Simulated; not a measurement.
# FePt3

The computed numbers are results of r²SCAN, scalar-relativistic (collinear spin) in a plane-wave PAW code at 500 eV, 10×10×10 k-mesh, Gaussian smearing of 0.05 eV. The datasets are the program's generated set soft_2.

```
Fe Pt
1.0
     3.88949    0.00000    0.00000
     0.00000    3.88949    0.00000
     0.00000    0.00000    3.88949
Fe Pt
1 3
Direct
  0.00000 0.00000 0.00000
  0.00000 0.50000 0.50000
  0.50000 0.00000 0.50000
  0.50000 0.50000 0.00000
```

The chain of runs began from a cell as deposited in COD, expanded in volume.

Magnetic state: ferromagnetic, site spin moments Fe 3.57; Pt 0.45 μB.

Path: Γ–X–M–Γ–R–X | R–M, with Γ = (0.000, 0.000, 0.000), X = (0.000, 0.500, 0.000), M = (0.500, 0.500, 0.000), R = (0.500, 0.500, 0.500) in reciprocal vectors of the calculation's cell.

Question: Is it a metal or an insulator, and if it has a gap, where are the band edges on this path?

Answer: A metal: bands cross the Fermi level.

Levels between -6 and 6 eV from the Fermi level at the path's named points:
```tsv
point	spin	below E_F (eV)	above E_F (eV)
Γ	up	-4.60 -4.60 -4.60 -3.48 -3.48 -1.73 -1.73 -1.73 -1.17 -1.17 -0.28	0.24 0.24 0.24 1.57 1.57 1.57
Γ	down	-3.01 -3.01 -3.01 -1.15 -1.15	0.21 0.85 0.85 0.85 1.27 1.27 1.27 1.27 1.27 1.49 1.49 1.49
X	up	-5.99 -5.71 -5.16 -5.16 -5.13 -5.13 -4.46 -3.45 -3.45 -3.43 -2.97 -2.87 -2.52 -2.52 -2.34 -1.87 -1.18	0.24
X	down	-5.61 -4.87 -4.87 -4.66 -4.07 -3.88 -3.88 -3.17 -2.73 -2.08 -2.08 -2.00 -0.82 -0.30 -0.30	0.43 0.84 0.85 1.27
M	up	-5.91 -5.77 -5.26 -5.21 -5.21 -5.16 -5.14 -4.77 -4.77 -4.74 -4.64 -3.22 -3.22 -3.01 -2.99 -2.99 -2.14 -2.00 -0.74	0.63 1.74 1.74
M	down	-5.51 -5.11 -5.04 -4.81 -4.51 -4.51 -3.84 -3.84 -3.60 -2.68 -2.68 -2.62 -1.76 -1.60 -1.60 -0.02 -0.02	0.44 2.02 2.18 2.18 2.61
R	up	-5.01 -5.01 -4.66 -4.66 -4.66 -4.39 -4.39 -4.39 -1.87 -1.87 -1.87 -1.54 -1.54 -0.83 -0.83 -0.83 -0.33 -0.24 -0.24 -0.24	5.14 5.14 5.14
R	down	-3.98 -3.98 -3.98 -3.18 -3.18 -3.18 -2.31 -2.31 -0.91 -0.91 -0.91 -0.42	0.31 0.31 0.31 0.89 0.89 0.89 1.35 1.35 5.87 5.87 5.87
```

Cost: 31 s on 4 threads of Arm Neoverse V2 (shared host), peak memory 0.8 GiB.

Scalar-relativistic only: spin–orbit splittings of the heavy atoms' levels are missing. The run wasn't fully tested for a lower electronic state. Site moments are of spin, integrated over atomic spheres. Only parallel moments were tried, so the real magnetic order may be another.
